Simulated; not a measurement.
**TaW: do energies and stresses tell the same story?**

Method: DFT PBE, scalar-relativistic, plane waves, PAW.

Cutoff 420 eV; k points 16×16×10 on the computed 2-atom cell (Γ-centred); Gaussian smearing, width 0.10 eV; no spin polarisation.

Relaxed cell: Cmmm, a = 3.242 Å, b = 4.615 Å, c = 4.551 Å, α = 90.00°, β = 90.00°, γ = 90.00°, 2 atoms in the primitive cell. Whether it is the stable form of this composition wasn't checked.

Energies at zero smearing and pressures from the stress tensor, at volumes with shape and atoms relaxed:
```
V (Å³/atom) E − E(first) (meV/atom) P (GPa)
     14.978                     0.00    40.35
     15.489                  -107.96    27.84
     16.000                  -178.99    17.12
     16.510                  -218.35     7.91
     17.021                  -230.50     0.00
     17.531                  -219.30    -6.79
     18.042                  -188.07   -12.63
     18.723                  -120.03   -19.16
```

Q: Check P = −dE/dV between neighbouring volumes, and get the bulk modulus from the pressures alone.

A: With 1 eV/Å³ = 160.2 GPa:
| middle V (Å³/atom) | −ΔE/ΔV (GPa) | mean P (GPa) |
| --- | --- | --- |
| 15.234 | 33.875 | 34.092 |
| 15.744 | 22.288 | 22.477 |
| 16.255 | 12.348 | 12.511 |
| 16.766 | 3.813 | 3.954 |
| 17.276 | -3.514 | -3.394 |
| 17.787 | -9.798 | -9.708 |
| 18.383 | -16.012 | -15.895 |

The two differ by 0.22 GPa at most. The mean of two end pressures misses the average over a step by about ΔV² P″/12, up to 0.16 GPa here; with that taken off 0.06 GPa remains. The stress is the derivative of the free energy, not of the energy at zero smearing, and with free energies 0.01 GPa remains. Around V = 17.021 Å³/atom, the two neighbours give B = −V ΔP/ΔV = 17.021 × 14.70 / 1.021 = 245.0 GPa, against B0 = 243.7 GPa from the Birch–Murnaghan fit of the energies.

Spin–orbit coupling is left out, which can shift energies with elements as heavy as these.

Wall time of the runs with 2 atoms in the input, where recorded: PBE fixed-volume relaxation (7 runs), 34 to 45 s each on one thread (processor not recorded); PBE single point, 74 s on one thread (processor not recorded); PBE cell relaxation, 2.5 min on one thread of Arm Neoverse N1. Launch command of the longest: `dft run input.yaml --threads 1 --pin off --max-ram 2560MiB --backend cpu --events-out ev --progress --plain --runs-dir out`. Each time covers all that its run computed. Some hosts were shared with other jobs. The program was a development build.
